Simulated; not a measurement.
## MgS under changes of volume

One of the cells (22.670 Å³/atom); the others are scaled copies at fixed shape and fractional positions:

```
S Mg
1.0
     4.03462    0.00000    0.00000
    -2.01731    3.49409    0.00000
     0.00000    0.00000    6.43229
S Mg
2 2
Direct
  0.66667 0.33333 0.87924
  0.33333 0.66667 0.37924
  0.33333 0.66667 0.99575
  0.66667 0.33333 0.49575
```

The cell comes from a database or a generator and needn't be the stable form of this composition.

- Program: an electronic-structure code
- Functional: r2SCAN
- Potentials or basis: all-electron LAPW, scalar-relativistic
- Cutoff: 191 eV (chosen from the basis error)
- Basis error allowed: 0.002 eV/atom
- k mesh: 8 × 8 × 4
- Occupations: fermi-dirac, width 0.05 eV
- Spin: no spin polarisation

```csv
volume (Å³/atom),energy over the lowest point (meV/atom),pressure (GPa),gap on the mesh (eV),largest force (eV/Å)
21.309,16.90,4.2,4.45,0.048
21.763,7.27,2.7,4.34,0.050
22.216,?,?,?,?
22.670,0.00,0.0,4.12,0.055
23.123,1.65,-1.1,4.01,0.057
23.576,6.37,-2.2,3.91,0.058
24.030,13.89,-3.1,3.82,0.060
```

Problem. What does the run at 22.216 Å³/atom give?

Solution. Energy over the lowest point 1.75 meV/atom; pressure 1.3 GPa; gap on the mesh 4.22 eV; largest force 0.053 eV/Å.

Worked out: A Birch-Murnaghan fit of order 3 (a polynomial in V^(-2/3)) to the other rows has its minimum at 22.67 Å³/atom with B0 = V·E''(V) = 60 GPa and B' = 3.8 at fixed shape and positions, which overstates the stiffness. It gives 1.77 meV/atom at 22.216 Å³/atom, against the run's 1.75, and -dE/dV = 1.3 GPa, against 1.3. A straight line through the other rows of the gap, of slope -5.3 eV per unit of ln V (its deformation potential), gives 4.23 eV, against the run's 4.22.

Energies are extrapolated to zero smearing.

Cost: 7 timed runs behind this (r2SCAN single point; inputs of 4 atoms) took 8.8 to 9.2 s of wall time each (median 8.8 s), on 2 threads of Arm Neoverse V2. Launch command: `dft run input.yaml --threads 2 --pin off --max-ram 8192MiB --backend cpu --events-out ev --progress --plain --runs-dir out`. The hosts were shared with other jobs. The program was a development build.
